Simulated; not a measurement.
AlHO2: gradients before and after relaxing the atoms

Start: a COD entry.

Space group Pnma (No. 62); a = 9.3900, b = 2.8330, c = 4.3740 Å.

| site | Wyckoff | site symmetry | x | y | z |
| --- | --- | --- | --- | --- | --- |
| Al | 4c | .m. | 0.8558 | 0.2500 | 0.0452 |
| H | 4c | .m. | 0.1000 | 0.2500 | 0.4000 |
| O9 | 4c | .m. | 0.1994 | 0.2500 | 0.7104 |
| O13 | 4c | .m. | 0.0536 | 0.2500 | 0.1990 |

One atom of each set is listed.

All values are calculated (DFT, PBE, plane waves and PAW, scalar-relativistic, 420 eV cutoff, Γ-centred 3×8×6 k-points, Fermi–Dirac smearing 0.02 eV), not measured.

The largest force at the start is 1.2 eV/Å. Relaxing the ions at fixed cell moves them by 0.092 Å at most (atom 6, H) and 0.056 Å rms.

```json
{"site": "Al", "moved (Å)": "0.026", "first shell before": "6 O at 1.85–1.98 Å", "first shell after": "6 O at 1.86–1.97 Å", "V_zz before (10²¹ V/m²)": "0.86", "η before": "0.59"}
{"site": "H", "moved (Å)": "0.092", "first shell before": "1 O at 0.98 Å", "first shell after": "1 O at 1.02 Å", "V_zz before (10²¹ V/m²)": "3.21", "η before": "0.03"}
{"site": "O9", "moved (Å)": "0.054", "first shell before": "3 Al at 1.85 Å; also 1 H at 1.65 Å", "first shell after": "3 Al at 1.86–1.87 Å; also 1 H at 1.57 Å", "V_zz before (10²¹ V/m²)": "-3.19", "η before": "0.42"}
{"site": "O13", "moved (Å)": "0.016", "first shell before": "1 H at 0.98 Å, 3 Al at 1.97–1.98 Å", "first shell after": "1 H at 1.02 Å, 3 Al at 1.96–1.97 Å", "V_zz before (10²¹ V/m²)": "8.09", "η before": "0.09"}
```

Problem. How do the gradients change?

Solution. 

```tsv
site	V_zz after	η after	change of V_zz
Al	0.70	0.71	-0.16
H	2.27	0.02	-0.94
O9	-2.71	0.57	+0.48
O13	7.64	0.13	-0.45
```

The largest change of V_zz is on H, from 3.21 to 2.27. The whole tensor moves most on O13, by 1.80 along its most changed direction. In per cent, |V_zz| changes by -19 on Al, -29 on H, -15 to -6 on O (all sites that start above 0.5). Where |V_zz| stays above 0.1, η moves most on O9, from 0.42 to 0.57. The bond to hydrogen gets longer (H–O from 0.98 to 1.02 Å), and the gradient at hydrogen falls steeply with it.

Before: At this cell the PBE pressure is 10 GPa, so with PBE the cell would grow if it were relaxed. The entry's cell may itself be off.
After: At this cell the PBE pressure is 7 GPa, so with PBE the cell would grow if it were relaxed.

Run times: of two timed runs behind this (inputs of 16 atoms), the shorter needed 15 s of wall time and the longer 53 s, on one thread of Arm Neoverse V2. Launch command: `dft run input.yaml --threads 1 --pin off --max-ram 2560MiB --backend cpu --events-out ev --progress --plain --runs-dir out`. The hosts were shared, so the times are rough. The program was a development build.
